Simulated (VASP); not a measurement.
NbC (Niobocarbide):

```xyz
2
Lattice="0.0000 2.2346 2.2346 2.2346 0.0000 2.2346 2.2346 2.2346 0.0000" Properties=species:S:1:pos:R:3 pbc="T T T"
Nb    0.0000    0.0000    0.0000
C     2.2346    2.2346    2.2346
```

Base run:

* Program: VASP 6.6.1
* Functional: PBE
* Potentials or basis: VASP PAW PBE potentials, release 64 (Nb_sv, C)
* Cutoff: 520 eV
* k mesh: 10 × 10 × 10
* Occupations: fermi-dirac, width 0.05 eV
* Spin: no spin polarisation

Its results: band gap on the k mesh none (metal or under the smearing width); pressure 2.7 GPa.

Q: The run is repeated on the same cell with these changes: occupations from fermi-dirac, width 0.05 eV to gaussian, width 0.02 eV; further incar settings from ALGO = Normal; EDIFF = 1e-07; NBANDS = 16 to ALGO = Fast; EDIFF = 1e-06. What comes out?

A: Band gap on the k mesh none (metal or under the smearing width); pressure 2.2 GPa.

Of two timed runs behind this (PBE single point), the shorter took 10 s of wall time and the longer 24 s, on one MPI rank of Intel Xeon Platinum 8259CL (Skylake/Cascade Lake) or Intel Xeon Platinum 8488C (Sapphire Rapids). Shared hosts.
